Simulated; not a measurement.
Level of theory: DFT PBE, scalar-relativistic, plane waves, PAW. All cells share a 420 eV cutoff and Γ-centred k meshes spaced at most about 0.3 Å⁻¹ (about 0.25 or finer for metals, 2π included). No spin polarisation.

Temperature and zero-point effects are left out.

Problem. Order these relaxed structures of Ca3GeO by energy, lowest first, with the energy over the lowest of them.
A.

```xyz
5
Lattice="4.7376 0.0000 0.0000 0.0000 4.7376 0.0000 0.0000 0.0000 4.7376" Properties=species:S:1:pos:R:3 pbc="T T T"
Ca    2.3688    2.3688    0.0000
Ca    0.0000    2.3688    2.3688
Ca    2.3688    0.0000    2.3688
Ge    0.0000    0.0000    0.0000
O     2.3688    2.3688    2.3688
```

B.

```xyz
10
Lattice="6.6804 0.0000 0.0000 -3.3402 5.7854 0.0000 0.0000 0.0000 5.6242" Properties=species:S:1:pos:R:3 pbc="T T T"
Ca    1.6310    0.9417    4.2182
Ca    1.7092    4.8437    1.4061
Ca    5.0494    0.9417    4.2182
Ca   -1.7092    4.8437    1.4061
Ca    3.3402    3.9020    4.2182
Ca    0.0000    1.8834    1.4061
Ge    3.3402    1.9285    1.4061
Ge    0.0000    3.8569    4.2182
O     0.0000    0.0000    2.8121
O     0.0000    0.0000    0.0000
```

Solution. A (0 meV/atom), B (53 meV/atom). Forms: A antiperovskite type, Pm-3m; B P6_3/mmc. Counting Ca or Ge atoms around O (for each partner element, those within 1.25 times its shortest distance or 1.15 times the sum of covalent radii, where it is the nearest in units of that sum or under 1.3): A has O 6; B has O 6. Origin: A, reached from a cell as deposited in COD, among other starts; B, invented.

Cells relaxed within their symmetry can be saddle points. Some structure types and database cells were kept out of the candidates from the start, so a known form may be missing.
